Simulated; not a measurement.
Li: levels along high-symmetry lines

```
CELL_PARAMETERS angstrom
-1.71966 1.71966 1.71966
1.71966 -1.71966 1.71966
1.71966 1.71966 -1.71966
ATOMIC_POSITIONS crystal
Li 0.00000 0.00000 0.00000
```

The cell is the one relaxed in the Materials Project (mp-135), not relaxed further here; entries there can be hypothetical.

Method: DFT, r2SCAN, all-electron LAPW, scalar-relativistic.

Numerical set-up: a Γ-centred 17×17×17 k mesh, Fermi–Dirac smearing of 0.05 eV, basis error target 0.5 meV/atom, no spin polarisation.

Points in fractions of the reciprocal vectors of this cell: Γ (0, 0, 0), H (0.5, -0.5, 0.5), N (0, 0, 0.5), P (0.25, 0.25, 0.25). The path joins them by straight lines in the order Γ–H–N–Γ–P–H–P–N; legs that retrace an earlier one aren't tabulated. Energies are in eV from the Fermi level.

Problem. List the levels at H between -14 and 8 eV.

Solution. 6.06 (×3).

Problem. List the levels at N between -14 and 8 eV.

Solution. 0.27, 3.43.

Problem. List the levels at Γ between -14 and 8 eV.

Solution. -3.94.

Problem. What is the band gap?

Solution. none: with an odd electron count and no spin polarisation the bands can't all be full, a metal in this set-up (spin order or a larger cell could open a gap).

Run time: the run behind this took 4 s on one thread of Arm Neoverse V1, with a peak memory of 0.2 GiB. Command: `dft run input.yaml --threads 1 --pin off --max-ram 2048MiB --backend cpu --events-out ev --progress --plain --runs-dir out`. The host was shared, so the time is rough. The program was a development build.
